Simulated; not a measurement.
A run on MgF₂ (Pa-3) from a database of computed structures left the output below. The cell was relaxed beforehand with r2SCAN.

The cell:
```
Mg F
1.0
     4.93514    0.00000    0.00000
     0.00000    4.93514    0.00000
     0.00000    0.00000    4.93514
Mg F
4 8
Direct
  0.00000 0.50000 0.50000
  0.50000 0.50000 0.00000
  0.50000 0.00000 0.50000
  0.00000 0.00000 0.00000
  0.34101 0.15899 0.84101
  0.15899 0.84101 0.34101
  0.84101 0.34101 0.15899
  0.65899 0.65899 0.65899
  0.34101 0.34101 0.34101
  0.15899 0.65899 0.84101
  0.84101 0.15899 0.65899
  0.65899 0.84101 0.15899
```

The log, with set-up remarks and timings taken out:
```
scf.n_extra_bands = 7 over 48 filled bands (N_el = 96.0): the run solves 55 bands
Pseudopotential: Mg, paw, valence charge 10, recommended cutoff 420 eV (normal)
Pseudopotential: F, paw, valence charge 7, recommended cutoff 420 eV (normal)
Functional definition: PBE
Crystal: 12 atoms, lattice volume = 120.198 Å³
Basis set: ecut = 420 eV, 2373 PW (Γ)
Symmetry: 24 space group operations
Space group: Pa-3 (ITA 205)
k-points: 24 of 216
preconditioner: auto → Resta (q_TF=auto, 2.628 Å⁻¹)  ε∞=3.1  [insulator: Δε(μ)=7.084 eV  σ=0.020 eV  ℏωp=27.1 eV]
SCF 1 converged in 6 iterations: F = -14181.318802 eV  dr2 = 3.32e-9
Free energy (F): -14181.318802 eV
Fermi energy:    7.123446 eV
--- Per-component energies (eV) ---
  E_band       = -1536.265025
  E_kinetic    = 1976.684848
  E_local      = -9837.930226
  E_nonlocal   = 967.899639
  E_hartree    = 3489.282226
  E_xc         = -762.375864
  E_vxc        = -978.400860
  E_paw        = -2776.500518
  E_vpaw       = -643.102650
  E_ewald      = -7238.395643
--- Forces (eV/Å), atoms counted from 1 ---
  atom   1  Mg      0.00000      0.00000      0.00000
  atom   2  Mg      0.00000      0.00000      0.00000
  atom   3  Mg      0.00000      0.00000      0.00000
  atom   4  Mg      0.00000      0.00000      0.00000
  atom   5  F       0.00505    -0.00505      0.00505
  atom   6  F     -0.00505      0.00505      0.00505
  atom   7  F       0.00505      0.00505    -0.00505
  atom   8  F     -0.00505    -0.00505    -0.00505
  atom   9  F       0.00505      0.00505      0.00505
  atom  10  F     -0.00505    -0.00505      0.00505
  atom  11  F       0.00505    -0.00505    -0.00505
  atom  12  F     -0.00505      0.00505    -0.00505
--- Stress (GPa, compression-positive) ---
        5.440484       0.000000       0.000000
        0.000000       5.440484       0.000000
        0.000000       0.000000       5.440484
  P = ⅓ Tr σ = 5.4405 GPa (54.405 kbar)
--- Band table (eV; the first three rows and the last of 24) ---
  k-point 0: bands = […, 2.6938, 2.6938, 3.2472, 3.5565, 3.5565, 3.5565, 10.6392, 16.3451, 16.3451, 16.3451, …]
  k-point 1: bands = […, 2.7421, 2.8526, 3.1797, 3.4811, 3.5186, 3.5481, 10.9642, 15.4281, 16.3332, 16.5179, …]
  k-point 2: bands = […, 2.7834, 2.9873, 3.0760, 3.4129, 3.4614, 3.5238, 11.8039, 14.1669, 16.4097, 16.9358, …]
  k-point 23: bands = […, 2.5853, 2.5853, 3.0611, 3.0611, 3.0611, 3.0611, 15.6486, 15.6486, 15.6486, 15.6486, …]
```

Q: Reconstruct the input, leaving the band path aside.

A:
```yaml
crystal:
  # lattice and atoms as above
kpoints:
  mp_grid: { grid: [6, 6, 6] }
hamiltonian:
  xc: pbe
scf:
  occupations: { method: fermi_dirac, width: 0.02 }
  n_extra_bands: 7
output:
  forces: true
  stress: true
  eigenvalues: true
```
A single point prints forces and stress when the output block asks for them. Not every key shows in the log; this is the file that was used, less any keys that only write grids.

Wall time 16 s on 1 × NVIDIA H100 80GB HBM3 with 2 threads of AMD EPYC 7R13 Processor (Zen 3), on a shared host, load about 1.0 per core; peak host memory 1.2 GiB.

No spin polarisation and no zero-point or thermal motion.
